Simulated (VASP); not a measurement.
# MoSe₂: options of its dispersion term

MoSe₂, P6_3/mmc (no. 194), 6 atoms in the cell. PBE with D2; PAW potentials Mo_sv, Se (PBE set). VASP 6.6.1.

Wanted: energy within 2 meV/atom; pressure within 0.1 GPa.

POSCAR:
```
MoSe2
1.0
    3.2880000000      0.0000000000      0.0000000000
   -1.6440000000      2.8474915276      0.0000000000
    0.0000000000      0.0000000000     12.9000000000
Mo Se
2 4
Direct
    0.6666666667      0.3333333333      0.7500000000
    0.3333333333      0.6666666667      0.2500000000
    0.6666666667      0.3333333333      0.3750000000
    0.3333333333      0.6666666667      0.8750000000
    0.6666666667      0.3333333333      0.1250000000
    0.3333333333      0.6666666667      0.6250000000
```

## Inputs of the D2 term

| Inputs of the D2 term | Energy less reference (meV/atom) | Pressure (GPa) | SCF iterations | Time (s) |
|---|---|---|---|---|
| default | 0.0 | 6.91 | 15 | 31 |
| VDW_RADIUS = 15 | 3.9 | 6.97 | 15 | 27 |
| VDW_RADIUS = 25 | 0.7 | 6.92 | 15 | 26 |
| VDW_RADIUS = 80 | -0.1 | 6.91 | 15 | 27 |
| VDW_S6 = 0.6 | 68.1 | 7.20 | 15 | 32 |
| VDW_D = 15.0 | -21.8 | 6.34 | 15 | 32 |
| VDW_D = 30.0 | 15.8 | 7.80 | 15 | 33 |

## Question

For each series: keep the first row unless others stay within half of the tolerance and take at least 30 % less time, and then take the fastest.

## Answer

- inputs of the D2 term: default

## The input

INCAR:
```
SYSTEM = MoSe2
  PREC = Accurate
  ENCUT = 520
  EDIFF = 1E-7
  ISMEAR = 0
  SIGMA = 0.02
  LREAL = .False.
  LASPH = .True.
  ALGO = Normal
  NELM = 100
  ISIF = 2
  LWAVE = .False.
  LCHARG = .False.
  IVDW = 1
```

KPOINTS:
```
k-points
0
Gamma
  7 7 2
```

Commands:
```
cat potpaw_PBE.64/Mo_sv/POTCAR potpaw_PBE.64/Se/POTCAR > POTCAR
mpirun -np 1 vasp_std > vasp.out
```

Limits: the k mesh, the cutoff and the smearing weren't tested, and some of these options change the model, not its accuracy.

The chosen input took VASP 6.6.1 31 s on 1 core (Intel Xeon 6975P-C (Granite Rapids)), a shared host.
